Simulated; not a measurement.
A run of the program is set up as follows.

input.yaml

```yaml
crystal:
  lattice:
    - [3.88511099, 0.0, 0.0]
    - [0.0, 3.88511099, 0.0]
    - [0.0, 0.0, 3.88511099]
  atoms:
    - { symbol: Ru, position: [0.5, 0.0, 0.5] }
    - { symbol: Ru, position: [0.5, 0.5, 0.0] }
    - { symbol: Ru, position: [0.0, 0.5, 0.5] }
    - { symbol: Nb, position: [0.0, 0.0, 0.0] }
kpoints:
  mp_grid: { grid: [7, 7, 7] }
  band_path:
    path:
      - [0.0, 0.0, 0.0]
      - [0.0, 0.5, 0.0]
      - [0.5, 0.5, 0.0]
      - [0.0, 0.0, 0.0]
      - [0.5, 0.5, 0.5]
      - [0.0, 0.5, 0.0]
    npoints: 8
scf:
  occupations: { method: fermi_dirac, width: 0.05 }
hamiltonian:
  xc: pbesol
  pseudopotentials: { kind: all_electron, lapw: { basis_error: 0.002 } }
output:
  forces: true
  stress: true
  eigenvalues: true
```

Potentials or basis: all-electron LAPW, scalar-relativistic.

The run is started by

```sh
$ dft run input.yaml --threads 2 --pin off --max-ram 8192MiB --backend cpu --events-out ev --progress --plain --runs-dir out
```

(1) Estimate the pressure.

(2) Estimate the band gap along the path.

Results:

(1) -7.3 GPa.

(2) none (metal or under the smearing width).

The PBEsol band structure behind this (4 atoms in its input) took 21 s (wall time) on 2 threads of Arm Neoverse V2, with a peak memory of 0.43 GiB. The host was shared, and the program was a development build.
